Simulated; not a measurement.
## In2Te3 under changes of volume

One of the cells (38.702 Å³/atom); the others are scaled copies at fixed shape and fractional positions:

```
Te In
1.0
    -2.23709    6.70678    3.22436
     2.23709   -6.70678    3.22436
     2.23709    6.70678   -3.22436
Te In
3 2
Cartesian
  0.0000 4.6619 0.1511
  0.0000 0.0000 6.2758
  0.0000 8.7517 0.1511
  2.2371 4.5431 -1.6763
  0.0000 2.1637 1.5480
```

The cell is a database's computed one.

```yaml
Program: an electronic-structure code
Functional: PBEsol
Potentials_or_basis: built-in PAW
Cutoff: "420 eV (not typed: the program's choice for these potentials)"
k_mesh: 7 × 7 × 7
Occupations: fermi-dirac, width 0.05 eV
Spin: no spin polarisation
```

| volume (Å³/atom) | energy over the lowest point (meV/atom) | pressure (GPa) | largest force (eV/Å) |
| --- | --- | --- | --- |
| 36.380 | 0.00 | 0.3 | 0.354 |
| 37.154 | ? | ? | ? |
| 37.928 | 4.45 | -1.2 | 0.036 |
| 38.702 | 11.84 | -1.8 | 0.103 |
| 39.476 | 22.15 | -2.4 | 0.231 |
| 40.250 | 35.04 | -2.9 | 0.350 |
| 41.024 | 50.21 | -3.4 | 0.458 |

What does the run at 37.154 Å³/atom give?

Energy over the lowest point 0.36 meV/atom; pressure -0.5 GPa; largest force 0.188 eV/Å.

Worked out: A Birch-Murnaghan fit of order 3 (a polynomial in V^(-2/3)) to the other rows has its minimum at 36.69 Å³/atom with B0 = V·E''(V) = 39 GPa and B' = 4.8 at fixed shape and positions, which overstates the stiffness. It gives 0.36 meV/atom at 37.154 Å³/atom, against the run's 0.36, and -dE/dV = -0.5 GPa, against -0.5.

Energies are extrapolated to zero smearing.

Caveats: the PAW data sets come from PBE, with cores solved anew for the run's functional, which leaves a small shift of forces and pressure.

Cost: 7 timed runs behind this (PBEsol single point; inputs of 5 atoms) took 33 to 56 s of wall time each (median 49 s), on one thread of Intel Xeon at 2.3 GHz. Launch command: `dft run input.yaml --threads 1 --pin off --max-ram 3584MiB --backend cpu --events-out ev --progress --plain --runs-dir out`. The hosts were shared, and the program was a development build.
